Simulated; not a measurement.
# Rb$_{2}$TeO$_{3}$ squeezed and stretched

A database entry relaxed whole under r2SCAN (C2/m):

```
CELL_PARAMETERS angstrom
5.81784 -3.21999 -0.18243
5.81784 3.21999 -0.18243
-0.24314 0.00000 7.50261
ATOMIC_POSITIONS crystal
Rb 0.68139 0.68139 0.13341
Rb 0.31861 0.31861 0.86659
Rb 0.00000 0.00000 0.50000
Rb 0.00000 0.00000 0.00000
Te 0.33474 0.33474 0.34523
Te 0.66526 0.66526 0.65477
O 0.81792 0.81792 0.74153
O 0.18208 0.18208 0.25847
O 0.61265 0.16773 0.21920
O 0.83227 0.38735 0.78080
O 0.38735 0.83227 0.78080
O 0.16773 0.61265 0.21920
```

The cell was scaled uniformly, its shape held, and the atoms relaxed at each volume with plane-wave PAW DFT (r2SCAN, 500 eV, 5×5×4 Γ-centred mesh, fermi-dirac occupations of width 0.100 eV; no spin, no spin-orbit coupling). One row is withheld.

```
volume (Å³/atom)  energy over the lowest (meV/atom)  pressure (GPa)  gap over mesh and path (eV)
          21.997                                7.1            1.73                         3.93
          22.465                                3.0            1.07                         3.94
          22.933                                  ?               ?                            ?
          23.401                                0.0            0.00                         3.97
          23.869                                0.6           -0.43                         3.98
          24.337                                2.5           -0.80                         3.98
          24.805                                5.3           -1.12                         3.99
```

Q: Fit the pressures of the other rows to the third-order Birch-Murnaghan form.

A: With f = [(V₀/V)^(2/3) − 1]/2 and P = 3B₀f(1 + 2f)^(5/2)[1 + 3(B₀′ − 4)f/2], least squares gives V₀ = 23.40 Å³ an atom, B₀ = 23.1 GPa and B₀′ = 6.1; the rows miss the fit by less than 0.01 GPa. The slope of the energies differs from these pressures by less than 0.05 GPa.

Q: How does the gap move with volume?

A: A parabola in ln(V/V₀) through the other rows has the slope dE_g/d ln V = +0.5 eV at V₀, so by B₀ the gap moves by -22 meV a GPa at this fixed shape: it narrows under pressure.

Q: What does the withheld row hold?

A: The fit gives 0.50 GPa at 22.933 Å³; the run gave 0.50 GPa and 0.7 meV an atom. Its gap is 3.96 eV, against 3.96 eV from the parabola.

Caveats: the shape of the cell was held, so B₀ is an upper bound where the axes differ in stiffness; 0 K, fixed nuclei; the symmetry was kept, and this need not be the phase that is stable at 0 K; one mesh for all volumes; r2SCAN gaps lie as a rule under measured ones; the slope of the gap can be off by tens of per cent, more where shallow d levels or spin-orbit coupling act on the edges; no spin-orbit coupling, which narrows gaps of heavier elements; pressure is positive in compression.

Timing: 8 timed runs behind this (inputs of 12 atoms) took 72 s to 5.2 min of wall time each (median 2.1 min), on 4 threads of Intel Xeon Platinum 8488C (Sapphire Rapids). Launch command: `dft run input.yaml --threads 4 --pin off --max-ram 10240MiB --backend cpu --events-out ev --progress --plain --runs-dir out`. The hosts were shared with other jobs. The program was a development build.
